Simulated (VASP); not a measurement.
PbO (Litharge):

```
CELL_PARAMETERS angstrom
3.99000 0.00000 0.00000
0.00000 3.99000 0.00000
0.00000 0.00000 5.01000
ATOMIC_POSITIONS crystal
Pb 0.50000 0.00000 0.76000
Pb 0.00000 0.50000 0.24000
O 0.50000 0.50000 0.00000
O 0.00000 0.00000 0.00000
```

Base run:

| Item | Value |
| --- | --- |
| Program | VASP 6.6.1 |
| Functional | PBEsol |
| Potentials or basis | VASP PAW PBE potentials, release 64 (Pb_d, O) |
| Cutoff | 520 eV |
| k mesh | 8 × 8 × 6 |
| Occupations | gaussian, width 0.02 eV |
| Spin | no spin polarisation |

Its results: band gap on the k mesh 1.10 eV, indirect (least direct gap 2.05 eV); pressure -0.8 GPa; largest force 0.289 eV/Å.

Q: The run is repeated on the same cell with these changes: functional from PBEsol to r2SCAN; further incar settings from ALGO = Fast; EDIFF = 1e-06; NBANDS = 28 to ALGO = Normal; EDIFF = 1e-06; NBANDS = 28. What comes out?

A: Band gap on the k mesh 1.46 eV, indirect (least direct gap 2.52 eV); pressure 0.2 GPa; largest force 0.289 eV/Å.

Caveats: the PAW data sets were made with another functional, which shifts forces and pressure a little; spin-orbit coupling is left out, which as a rule narrows the gap of such compounds by several tenths of an eV.

Wall times with 4 atoms in the input: PBEsol band structure, 1.9 min; r2SCAN band structure, 7.3 min. They ran on one MPI rank of Intel Xeon 6975P-C (Granite Rapids). Launch command: `mpirun -np 1 vasp_std > vasp.out`. The times give a sense of scale, and aren't a controlled comparison. The hosts were shared with other jobs.
